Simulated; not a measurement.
Random displacements in AlP

These are results of DFT PBEsol, scalar-relativistic, plane waves, PAW, not measurements. Cutoff 420 eV, Γ-centred 6×6×4 k-points, Gaussian smearing of 0.05 eV. The mesh is coarse. No spin polarisation. Energies are free energies at this smearing, counted from the undisturbed cell; pressure is positive in compression.

The starting cell (as given, not relaxed at this level; this wurtzite form isn't the usual structure):

```
Al P
1.0
     3.86348    0.00000    0.00000
    -1.93174    3.34587    0.00000
     0.00000    0.00000    6.34144
Al P
2 2
Direct
  0.33333 0.66667 0.00007
  0.66667 0.33333 0.50007
  0.33333 0.66667 0.37493
  0.66667 0.33333 0.87493
```

The atoms are displaced (Å, in the unstrained cell):

```tsv
atom	ux	uy	uz
Al1	0.017	-0.001	-0.006
Al2	-0.015	-0.009	0.000
P3	-0.030	0.013	0.004
P4	0.027	-0.003	0.003
```

Strain (Voigt, engineering shear): (-0.0074, 0.0006, 0.0273, -0.0426, -0.0409, 0.0591).

Task: What are the energy change, the stress and the forces?

Result: ΔE = 34.7 meV/atom; stress (xx, yy, zz, yz, xz, xy; compression positive) (0.72, 0.32, -5.11, 2.22, 1.83, -3.64) GPa; gap on the mesh 1.44 eV.
| atom | Fx (eV/Å) | Fy | Fz |
| --- | --- | --- | --- |
| Al1 | -0.13 | 0.27 | 0.34 |
| Al2 | 0.44 | 0.33 | 0.30 |
| P3 | -0.44 | -0.32 | -0.36 |
| P4 | 0.13 | -0.27 | -0.28 |

Cost: 1 run of about 0.11 core-minutes, on Intel Xeon Processor @ 2.70GHz (shared hosts).